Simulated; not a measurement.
**NaFeO2: band structure with PBEsol**

NaFeO2:

```xyz
4
Lattice="1.5090 0.8712 5.3371 -1.5090 0.8712 5.3371 0.0000 -1.7424 5.3371" Properties=species:S:1:pos:R:3 pbc="T T T"
Fe    0.0000    0.0000    8.0056
Na    0.0000    0.0000    0.0000
O     0.0000    0.0000    3.7604
O     0.0000    0.0000   12.2508
```

The cell is a database's computed one.

* Program: an electronic-structure code
* Task: band structure
* Functional: PBEsol
* Potentials or basis: all-electron LAPW, non-relativistic
* Cutoff: 357 eV (chosen from the basis error)
* Basis error allowed: 0.002 eV/atom
* k mesh: 10 × 10 × 10
* Occupations: fermi-dirac, width 0.05 eV
* Spin: collinear spin, ferromagnetic start
* Starting moments: [3.0, 0.0, 0.0, 0.0] μB

```json
{
  "Pressure": "-0.2 GPa",
  "Largest force": "0.047 eV/Å",
  "Band gap along the path": "none (metal or under the smearing width)",
  "Net moment": "4.76 μB per cell",
  "Absolute moment": "4.77 μB per cell",
  "Site moments": "Fe +3.89; Na +0.01; O +0.35 μB"
}
```

Forces on the atoms (eV/Å):
```
Fe   0.000  0.000  0.000
Na   0.000  0.000  0.000
O    0.000  0.000 -0.047
O    0.000  0.000  0.047
```

Stress tensor (GPa, compression positive):
```
-0.65  0.00  0.00
 0.00 -0.65  0.00
 0.00  0.00  0.67
```

Levels at the corners of the path, in eV from the Fermi level:
Spin up:
| point | band 20 | band 21 | band 22 | band 23 | band 24 | band 25 | band 26 | band 27 |
| --- | --- | --- | --- | --- | --- | --- | --- | --- |
| Γ | -2.06 | -2.06 | 0.06 | 0.06 | 3.10 | 6.77 | 9.09 | 15.51 |
| L | -3.22 | -2.84 | -0.58 | -0.04 | 8.29 | 8.34 | 9.28 | 10.57 |
| B1 | -2.70 | -2.57 | -0.59 | -0.53 | 8.59 | 9.10 | 10.54 | 11.29 |
Spin down:
| point | band 16 | band 17 | band 18 | band 19 | band 20 | band 21 |
| --- | --- | --- | --- | --- | --- | --- |
| Γ | -1.64 | -1.43 | -1.43 | 0.07 | 0.07 | 0.73 |
| L | -3.57 | -2.79 | -2.60 | -0.03 | 0.70 | 0.89 |
| B1 | -3.40 | -3.12 | -2.94 | 0.31 | 0.85 | 0.85 |

Wall time 46 s on 4 threads of Arm Neoverse V1, on a shared host, peak memory 1 GiB.

Caveat: a cell with one magnetic atom can't hold antiferromagnetic order, which such compounds often take; semilocal functionals often make such compounds metallic where correlation or magnetic order opens a gap, which also shifts bond lengths.
